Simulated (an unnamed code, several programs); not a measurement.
BaZrSe3 (P1) from a database structure, relaxed with r2SCAN in the unnamed code (plane waves, PAW): space group P1 (No. 1), triclinic; conventional cell a = 5.237 Å, b = 5.277 Å, c = 5.281 Å, α = 89.6°, β = 90.0°, γ = 90.0°, 29.19 Å³ an atom. Ba has 12 Se at 3.48–4.01 Å; Zr has 6 Se at 2.55–2.75 Å; Se has 2 Zr at 2.55–2.74 Å and 4 Ba at 3.59–3.85 Å; Se has 2 Zr at 2.62–2.64 Å and 4 Ba at 3.48–4.01 Å; Se has 2 Zr at 2.55–2.75 Å and 4 Ba at 3.61–3.83 Å. The cell was then scaled with its shape and fractional coordinates held, which makes it stiffer than a relaxed compression. The values are computed, spin-unpolarised, and not measurements.

```tsv
V (Å³/atom)	E (meV/atom)
27.437	23.27
28.313	5.51
29.189	0.00
30.940	18.92
```

Problem. Pass a cubic E = c₀ + c₁u + c₂u² + c₃u³, with u = V − 28.970 Å³, through these points.

Solution. c₀ = 0.32, c₁ = -3.016, c₂ = 7.152, c₃ = -0.4209 (meV and Å³).

Problem. Where is the minimum, and what bulk modulus follows?

Solution. dE/du = 0 at u = +0.215, so V₀ = 29.18 Å³. B = V₀ d²E/dV² = 29.18 × (2c₂ + 6c₃u) = 29.18 × 13.762 = 402 meV/Å³, and 1 meV/Å³ is 0.16022 GPa: 64 GPa. A third-order Birch-Murnaghan fit to all five points gives 29.19 Å³ and 64 GPa.

Problem. Predict the energy and the pressure at the withheld volume, 30.064 Å³.

Solution. With u = +1.094: E ≈ 5.03 meV and P = −dE/dV ≈ -1.78 GPa. The run gives 4.98 meV and, from its stress, -1.77 GPa.

Cost: 5 of the runs behind this (r2SCAN single point; inputs of 5 atoms) needed 26 to 28 s of wall time each (median 27 s), on 2 threads of Arm Neoverse V1. Launch command: `dft run input.yaml --threads 2 --pin off --max-ram 3686MiB --backend cpu --events-out ev --progress --plain --runs-dir out`. The hosts were shared, so the times are rough. The unnamed code was a development build.
